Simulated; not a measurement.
## AgSbTe₂: frozen-core PAW against all-electron methods

```
CELL_PARAMETERS angstrom
4.28980 0.00000 0.00000
0.00000 4.28980 0.00000
0.00000 0.00000 6.06670
ATOMIC_POSITIONS crystal
Ag 0.50000 0.50000 0.00000
Sb 0.00000 0.00000 0.50000
Te 0.00000 0.00000 0.00000
Te 0.50000 0.50000 0.50000
```

Atoms are numbered in the order listed.

The cell is a measured one (Crystallography Open Database entry 4111783); the temperature and pressure of the measurement aren't taken into account, and nothing was relaxed.

Spin–orbit coupling is left out, though it moves levels of the heavy atoms by tenths of an eV or more.

Levels of theory: DFT, PBE, PAW with the program's default frozen-core files, scalar-relativistic; DFT, PBE, all-electron PAW with datasets made for the crystal, scalar-relativistic; DFT, PBE, all-electron LAPW, scalar-relativistic.

For PAW: a Γ-centred 10×10×7 k mesh, Fermi–Dirac smearing of 0.05 eV, cutoff 420 eV, no spin polarisation. The crystal-made all-electron datasets (AE datasets) take a cutoff of 240 eV at this cell. LAPW targets a basis error of 1 meV/atom. The runs share mesh, smearing and spin set-up. Plane-wave (PAW) pressures include the program's estimate of the Pulay term.

Stress and pressure are positive in compression.

No spin–orbit coupling: at heavy atoms the gradients can be off by tens of per cent for that reason.

In a metal, gradients converge slowly with the k mesh: the values move by tens of per cent from one mesh to another, at times in sign, so only the comparison on one mesh counts.

Levels count from the Fermi level.

```tsv
quantity	PAW	AE datasets	LAPW
pressure (GPa)	1.39	1.40	1.40
stress xx (GPa)	1.79	1.80	1.81
stress zz (GPa)	0.57	0.58	0.58
highest filled level at M (eV)	-2.345	-2.347	-2.347
lowest empty level at M (eV)	0.141	0.140	0.140
highest filled level at X (eV)	-0.313	-0.314	-0.314
lowest empty level at X (eV)	1.061	1.060	1.060
field gradient Vzz at Sb2 (10²¹ V/m²)	2.39	2.36	–
field gradient Vzz at Te3 (10²¹ V/m²)	27.56	27.55	–
field gradient Vzz at Te4 (10²¹ V/m²)	-27.33	-27.27	–
```

Time and hardware: 3 timed runs behind this (inputs of 4 atoms) took 51 s to 2.5 min of wall time each, on one thread of Arm Neoverse V1. Launch command: `dft run input.yaml --threads 1 --pin off --max-ram 3072MiB --backend cpu --events-out ev --progress --plain --runs-dir out`. The hosts were shared, so the times are rough. The program was a development build.
